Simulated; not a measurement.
# CsBr: a relaxation

Aim: a sound relaxation of CsBr. The structure is shown as the input types it.

The COD entry's cell or inner coordinates are ideal or old and differ from later refinements, so a difference from it is no clean test against experiment.

Computed with an electronic-structure code (DFT, r2SCAN, PAW with the program's default frozen-core files, scalar-relativistic; relaxation of cell and atoms, unless a step's input says otherwise).

### 1 The starting structure

It takes space group Pm-3m (No. 221, cubic). The conventional cell has a = 4.323 Å, b = 4.323 Å, c = 4.323 Å, α = 90.00°, β = 90.00°, γ = 90.00°. Around Cs (site symmetry m-3m) lie 8 Br at 3.74 Å. Br (site symmetry m-3m) has 8 Cs at 3.74 Å as nearest neighbours.

Structure file:

```
CELL_PARAMETERS angstrom
4.32259 0.00000 0.00000
0.00000 4.32259 0.00000
0.00000 0.00000 4.32259
ATOMIC_POSITIONS crystal
Cs 0.00000 0.00000 0.00000
Br 0.50000 0.50000 0.50000
```

### 2 The calculation

Input file input.yaml:

```yaml
crystal:
  lattice:
    - [4.32259185441, 0.0, 0.0]
    - [0.0, 4.32259185441, 0.0]
    - [0.0, 0.0, 4.32259185441]
  atoms:
    - { symbol: Cs, position: [0.0, 0.0, 0.0] }
    - { symbol: Br, position: [0.5, 0.5, 0.5] }
kpoints:
  mp_grid: { grid: [6, 6, 6] }
scf:
  occupations: { method: fixed }
  max_iter: 60
hamiltonian:
  xc: r2scan
  pseudopotentials: { kind: paw }
relax:
  f_tol: 0.002
  max_steps: 80
  cell: { p_target: 30 }
output:
  forces: true
  stress: true
  write_density: true
  write_potential: true
  elf: true
  volumetric_format: npy
basis:
  ecutrho_ratio: 2
```

Run with:

```
> dft run input.yaml --threads 1 --pin off --max-ram 2560MiB --backend cpu --events-out ev --progress --plain --runs-dir out
```

**Question.** How will this run end, and is anything wrong with its input?

This run ends as converged, with warnings (cutoff below recommended). Its log warns: «basis.ecutrho_ratio = 2 (ecutrho = 1000 eV) is below the records' recommended 2000 eV»

The suspect setting: basis.ecutrho_ratio is 2. What could go wrong: density grid too coarse. It still converged here, which does not make the setting sound.

Run again and compare: delete basis.ecutrho_ratio (the default then holds).

Of two timed runs behind this (inputs of 2 atoms), the shorter needed 13 s of wall time and the longer 32 s, on one thread of Intel Xeon Platinum 8488C (Sapphire Rapids). Of these: r2SCAN relaxation, 13 s. The hosts were shared with other jobs. The program was a development build.
